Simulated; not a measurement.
# InSe: a prediction, then the measurements

All numbers below come from DFT PBEsol, scalar-relativistic, plane waves, PAW.

Cutoff 420 eV; k points 12×12×12 on the computed 4-atom cell (Γ-centred); Gaussian smearing, width 0.02 eV; no spin polarisation.

Relaxed structure, symmetry kept:

```
CELL_PARAMETERS angstrom
2.00445 1.15727 8.42960
-2.00445 1.15727 8.42960
0.00000 -2.31454 8.42960
ATOMIC_POSITIONS crystal
In 0.00077 0.00077 0.00077
In 0.11057 0.11057 0.11057
Se 0.61693 0.61693 0.61693
Se 0.82773 0.82773 0.82773
```

```
Space group                                                                                                                                                                                                                         : R3m (No. 160)
Volume per atom                                                                                                                                                                                                                     : 197.9 bohr³
Formation energy from the elements' standard states (uncorrected)                                                                                                                                                                   : -0.483 eV/atom
Kohn–Sham band gap                                                                                                                                                                                                                  : 0.37 eV, direct at T
Löwdin character of the top 1 eV of the valence band                                                                                                                                                                                : Se 4p 68 %, In 5p 21 %, In 5s 7 %
Löwdin character of the lowest 1 eV of the conduction band                                                                                                                                                                          : In 5p 33 %, Se 4p 30 %, In 5s 24 %, Se 4s 9 %
Electron masses at the edge by Cartesian direction of the computed cell, whose vectors are (2.004, 1.157, 8.430), (-2.004, 1.157, 8.430), (0.000, -2.315, 8.430) Å (m_e; degenerate bands sorted by energy; no spin-orbit coupling) : x: 0.11; y: 0.11; z: 0.047
Hole masses at the edge by Cartesian direction of the computed cell, whose vectors are (2.004, 1.157, 8.430), (-2.004, 1.157, 8.430), (0.000, -2.315, 8.430) Å (m_e; degenerate bands sorted by energy; no spin-orbit coupling)     : x: 2.7; y: 2.7; z: 0.045
Bader charges (e)                                                                                                                                                                                                                   : In (1 in the cell) 0.67, In (1 in the cell) 0.67, Se (1 in the cell) -0.67, Se (1 in the cell) -0.67
```

Each cell of InSe holds layers, and where no dispersion correction was added their binding is poorly described.

**The experiment to reproduce.**

From “High Broad‐Band Photoresponsivity of Mechanically Formed InSe–Graphene van der Waals Heterostructures”, 2015, pmc:4768130, for a bulk crystal of InSe: lattice constant a 4.002 Å; lattice constant c 24.961 Å.

From “The Interaction of Hydrogen with the van der Waals Crystal γ-InSe”, 2020, pmc:7321205, for a bulk crystal of InSe at 10 K: band gap 1.34 ± 0.002 eV (an exciton energy, a little under the gap).

Measured lattice constant a of InSe: 4.002 Å (the paper above). This calculation gives 4.009 Å (+0.2 %). A measured lattice constant c of InSe is 24.961 Å (the paper above); the calculated 25.289 Å misses it by +1.3 %. The calculation is for 0 K without zero-point motion. A measured band gap of InSe is 1.34 eV (an exciton energy, a little under the gap; 10 K; the paper above); the calculated 0.37 eV misses it by -0.97 eV. 2 values of this kind are on record (1.25 to 1.34 eV); this one was drawn at random, those with a stated uncertainty first. Kohn–Sham gaps of semilocal functionals fall short of measured ones as a rule; spin-orbit coupling, left out here, would usually lower the calculated gap of a compound with heavy elements.

Time and hardware: 10 of the runs behind this needed 6.6 s to 3.6 min of wall time each (median 2.3 min), on one thread of AMD EPYC 9R45 (Zen 5) or Intel Xeon 6975P-C (Granite Rapids), where recorded. For example: PBEsol cell relaxation, 1.9 min; PBEsol single point, 2.8 min; PBEsol fixed-volume relaxation (4 runs), 2.6 to 3.6 min each. Launch command of the longest: `dft run input.yaml --threads 1 --pin off --max-ram 2560MiB --backend cpu --events-out ev --progress --plain --runs-dir out`. This isn't a like-for-like benchmark. Some hosts were shared, so the times are rough. The program was a development build.
